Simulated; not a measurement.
The system is TiO2 (Anatase).

```
CELL_PARAMETERS angstrom
-1.89210 1.89210 4.75730
1.89210 -1.89210 4.75730
1.89210 1.89210 -4.75730
ATOMIC_POSITIONS crystal
Ti 0.75000 0.25000 0.50000
Ti 0.00000 0.00000 0.00000
O 0.79190 0.79190 0.00000
O 0.54190 0.04190 0.50000
O 0.95810 0.45810 0.50000
O 0.20810 0.20810 0.00000
```

Base run:

```yaml
Program: an electronic-structure code
Functional: PBE
Potentials_or_basis: all-electron LAPW, scalar-relativistic
Cutoff: 384 eV
Density_cutoff: 1536 eV
Basis_error_allowed: 0.002 eV/atom
k_mesh: 10 × 10 × 10
Occupations: fermi-dirac, width 0.05 eV
Spin: no spin polarisation
```

Its results: band gap on the k mesh 2.13 eV, indirect (least direct gap 2.46 eV); pressure 5.2 GPa; largest force 0.105 eV/Å.

Question: After a change of settings the same cell gave: band gap on the k mesh 2.03 eV, indirect (least direct gap 2.36 eV); pressure -6.5 GPa; largest force 0.117 eV/Å. Which change was it?
A. functional from PBE to LDA
B. functional from PBE to PBEsol; basis error allowed from 0.002 eV/atom to 0.001 eV/atom
C. functional from PBE to PBEsol
D. functional from PBE to r2SCAN

Answer: A.

LDA binds more tightly than PBE, so the same cell stands under less pressure.

Not every run made on this cell is shown here.

Wall times with 6 atoms in the input: PBEsol band structure, 47 s; LDA band structure, 48 s; r2SCAN band structure, 50 s; PBE band structure, 53 s; PBEsol single point, 72 s. They ran on 4 threads of Arm Neoverse N1 or Arm Neoverse V1. This isn't a like-for-like benchmark. The hosts were shared, and the program was a development build.
